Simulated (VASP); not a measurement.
NiH, 4 atoms in the cell. The structure is cubic, space group Fm-3m (No. 225). Conventional cell: a = 3.677 Å, b = 3.677 Å, c = 3.677 Å, α = 90.00°, β = 90.00°, γ = 90.00°. Around Ni (site symmetry m-3m) lie 6 H at 1.84 Å. H (site symmetry m-3m) is surrounded by 6 Ni at 1.84 Å. The cell comes from a database or a generator and needn't be the stable form of this composition.

| Property | Result |
| --- | --- |
| Program | VASP 6.6.1 |
| Task | density of states |
| Functional | LDA |
| Potentials or basis | VASP PAW LDA potentials, release 64 (Ni, H_s) |
| Cutoff | 400 eV |
| k mesh | 12 × 12 × 12 |
| Occupations | gaussian, width 0.05 eV |
| Spin | non-collinear spin, antiferromagnetic start |
| Starting moments | [[0.577, 0.577, 0.577], [-0.577, -0.577, -0.577], [0.0, 0.0, 0.0], [0.0, 0.0, 0.0]] μB |
| Hubbard terms | Ni d U = 2 eV |
| Supercell matrix | [0, 1, 1, 1, 0, 1, 1, 1, 0] |
| k mesh for the DOS | 18 × 18 × 18 |
| Occupations for the DOS | tetrahedron |
| Further INCAR settings | ALGO = Fast; EDIFF = 1e-07 |

Potentials or basis: VASP PAW LDA potentials, release 64 (Ni, H_s).

Run with:

```console
$ cat potpaw_LDA.64/Ni/POTCAR potpaw_LDA.64/H_s/POTCAR > POTCAR
$ cp INCAR.step1 INCAR
$ cp KPOINTS.step1 KPOINTS
$ mpirun -np 1 vasp_ncl > vasp.out
$ cp INCAR.step2 INCAR
$ cp KPOINTS.step2 KPOINTS
$ mpirun -np 1 vasp_ncl > vasp.out
```

Hardware: 1 thread of Intel(R) Xeon(R) Platinum 8488C (Sapphire Rapids) (shared host).

Estimate the wall time of this run.

Run time: 29 min on 1 thread of Intel(R) Xeon(R) Platinum 8488C (Sapphire Rapids) (shared host), peak memory 0.54 GiB. Counts: scf iterations 10, k points 580.
